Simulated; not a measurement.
# Re: pressure against volume scale

All results are calculated. Periodic Kohn-Sham DFT of a crystal at fixed atoms, scaled to volume_scale times the given cell; pressure positive in compression, energy less spherical unpolarised free atoms, largest_vzz the field gradient of largest size among the nuclei.

The cell before it is scaled or strained (space group Fm-3m, No. 225):
```
Re
1.0
      0.0000     1.9750     1.9750
      1.9750     0.0000     1.9750
      1.9750     1.9750     0.0000
Re
1
Direct
  0.00000 0.00000 0.00000
```

Settings of every row: method frozen-core PAW; functional PBE; relativity scalar; k mesh 14x14x14; filling fermi-dirac; smearing width 0.03 eV; wave cutoff 420 eV; paw set soft_2.

Atom start moment: 0 on all atoms.

Limits: cell far from its zero-pressure volume; no spin-orbit coupling on heavy atoms.

```
row  volume scale  V (Å³/atom)  pressure (GPa)
  1          0.94       14.483           13.54
  2          0.96       14.791           5.131
  3          0.98       15.099            -2.4
  4          0.99       15.253          -5.865
  5             1       15.407          -9.147
  6          1.01       15.562               ?
  7          1.02       15.716         -15.191
  8          1.03        15.87         -17.971
  9          1.04       16.024         -20.598
```

Question: what pressure should row 6 give?

Worked fit of pressure. Take u = (V_r/V)^(2/3) − 1 with V_r = 15.33 Å³ an atom, which is twice the finite (Eulerian) strain; such expansions in the strain, on which the Birch-Murnaghan equation of state is built, carry the rest volume and the bulk modulus. The shown rows have u = 0.03862, 0.02415, 0.01017, 0.00336, -0.00333, -0.01644, -0.02281, -0.02909. Least squares give pressure = −7.5265 + 489.439 × u + 1410.11 × u² + 1066 × u³ GPa; a parabola predicts inner rows, each left out in turn, worse (root mean square 0.01 against 0.0056 GPa). The rows lie off it by 0.000, 0.000, 0.002, 0.001, -0.006, 0.005, -0.001, -0.001 (root mean square 0.0029 GPa). The pressure vanishes at u = 0.0147, or V = 15 Å³ an atom, and there the bulk modulus at fixed shape and fractions is B = −V dP/dV = (2/3)(1 + u) dP/du = 360 GPa. The withheld row has u = -0.00996, so the fit gives −7.5265 + 489.439 × (-0.00996) + 1410.11 × (-0.00996)² + 1066 × (-0.00996)³ = -12.262 GPa.

The calculation gave -12.253 GPa. The fit lies 0.009 GPa (0.026 % of the column's range) below it; its largest miss of a shown row is 0.006 GPa.

Time and hardware: 9 timed runs behind this took 1.9 to 5.8 s of wall time each (median 2.4 s), on one thread of Arm Neoverse V2. Launch command: `dft run input.yaml --threads 1 --pin off --max-ram 3072MiB --backend cpu --events-out ev --progress --plain --runs-dir out`. The hosts were shared, so the times are rough. The program was a development build.
